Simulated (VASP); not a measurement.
Crystal: MgTe.

```
Te Mg
1.0
     4.21429    0.00000    0.00000
    -2.10715    3.64969    0.00000
     0.00000    0.00000    6.86211
Te Mg
2 2
Cartesian
  2.1071 1.2166 5.1466
  0.0000 2.4331 1.7155
  0.0000 0.0000 0.0000
  0.0000 0.0000 3.4311
```

The cell comes from a database or a generator and needn't be the stable form of this composition.

- Program: VASP 6.6.1
- Task: single point
- Functional: PBE
- Potentials or basis: VASP PAW PBE potentials, release 64 (Te, Mg)
- Cutoff: 520 eV
- k mesh: 7 × 7 × 4
- Occupations: fermi-dirac, width 0.05 eV
- Spin: no spin polarisation

On this cell: pressure 0.5 GPa; largest force under 0.003 eV/Å; band gap on the k mesh 1.04 eV, indirect (least direct gap 1.85 eV).

The same run follows on a disturbed copy (atoms moved at random, drawn with an rms of 0.05 Å):

```
CELL_PARAMETERS angstrom
4.21429 0.00000 0.00000
-2.10715 3.64969 0.00000
0.00000 0.00000 6.86211
ATOMIC_POSITIONS crystal
Te 0.67293 0.34118 0.75643
Te 0.33573 0.66996 0.25272
Mg 0.00018 0.99403 0.00089
Mg 0.00902 0.00577 0.50145
```

Question: What does the disturbed cell give?

Answer: The energy moves by +1.2 meV/atom; pressure 0.5 GPa; largest force 0.162 eV/Å; band gap on the k mesh 1.04 eV, indirect (least direct gap 1.85 eV).

Forces on the atoms (eV/Å):
```
Te   0.015 -0.093 -0.131
Te   0.045 -0.013  0.045
Mg  -0.020  0.097  0.061
Mg  -0.040  0.009  0.024
```

Stress tensor (GPa, compression positive):
```
 0.51 -0.01  0.00
-0.01  0.60  0.04
 0.00  0.04  0.43
```

Caveats: spin-orbit coupling is left out, which moves the levels of the heavy elements; an odd mesh through Γ misses points on the zone boundary, where band edges often lie.

Timing: of two timed runs behind this (PBE single point; inputs of 4 atoms), the shorter took 35 s of wall time and the longer 2.1 min, on one MPI rank of Intel Xeon Platinum 8488C (Sapphire Rapids). Launch command: `mpirun -np 1 vasp_std > vasp.out`. The hosts were shared, so the times are rough.
